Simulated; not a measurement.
Density of states of Ti₆Ge₅ (Ibam, a = 7.968 Å, b = 16.972 Å, c = 5.238 Å, α = 90.00°, β = 90.00°, γ = 90.00°), in states per eV and primitive cell, averaged over bins of 0.4 eV. Method: DFT PBE, scalar-relativistic, plane waves, PAW.

Plane waves to 420 eV, a k mesh through Γ of 8×8×6 on the computed 22-atom cell and Gaussian smearing (0.10 eV); no spin polarisation.

The cell is relaxed at this level. The states (both spins) are summed by tetrahedra on a 12×12×9 mesh at the self-consistent density. Energies are bin centres; the table starts no lower than −8 eV and ends at 6 eV, or lower where the solved bands end.

It is a metal at this level.

```csv
E − E_F (eV),total,Ti 3d,Ge 4p,Ge 4s,Ti 4s
-7.85,9.21,1.60,0.88,5.90,0.65
-7.45,2.95,0.43,0.32,1.98,0.16
-7.05,0.82,0.14,0.11,0.55,0.02
-6.65,0.97,0.19,0.07,0.68,0.01
-6.25,0.00,0.00,0.00,0.00,0.00
-5.85,0.00,0.00,0.00,0.00,0.00
-5.45,0.00,0.00,0.00,0.00,0.00
-5.05,4.45,0.73,2.46,0.13,0.88
-4.65,8.76,1.57,5.09,0.36,1.33
-4.25,8.68,1.88,4.92,0.50,1.03
-3.85,8.27,2.02,4.59,0.54,0.81
-3.45,9.30,2.47,5.30,0.46,0.75
-3.05,11.41,3.41,6.51,0.41,0.72
-2.65,13.60,5.26,7.21,0.26,0.55
-2.25,20.04,8.21,10.55,0.30,0.45
-1.85,18.07,8.81,8.21,0.29,0.29
-1.45,19.29,11.63,6.56,0.21,0.32
-1.05,19.73,14.40,4.34,0.19,0.21
-0.65,12.09,10.37,1.19,0.08,0.13
-0.25,13.53,11.78,1.03,0.08,0.19
0.15,17.03,15.25,0.90,0.11,0.19
0.55,16.05,14.49,0.88,0.13,0.13
0.95,19.71,17.90,1.03,0.17,0.15
1.35,26.47,24.56,0.96,0.22,0.18
1.75,29.69,27.26,1.21,0.46,0.27
2.15,25.33,22.37,1.58,0.62,0.40
2.55,28.20,22.55,2.84,1.74,0.61
2.95,21.20,16.05,2.62,1.58,0.57
3.35,18.26,10.84,3.88,2.14,0.86
3.75,16.75,8.88,4.56,1.84,0.78
4.15,14.15,6.35,5.24,1.10,0.75
4.55,13.33,5.07,5.61,0.75,0.96
4.95,12.95,4.13,5.87,0.45,1.33
```

The columns after the total are the main Löwdin projections on the occupied valence shells of the potentials; 2 others are left out. The rest of the total lies in those, in shells that are empty in the free atom, which aren't projected, and between the atoms.

Whether Ti6Ge5 exists in this form wasn't checked.

Cost: 1 run of about 97 core-minutes, on Arm Neoverse N1 (shared hosts).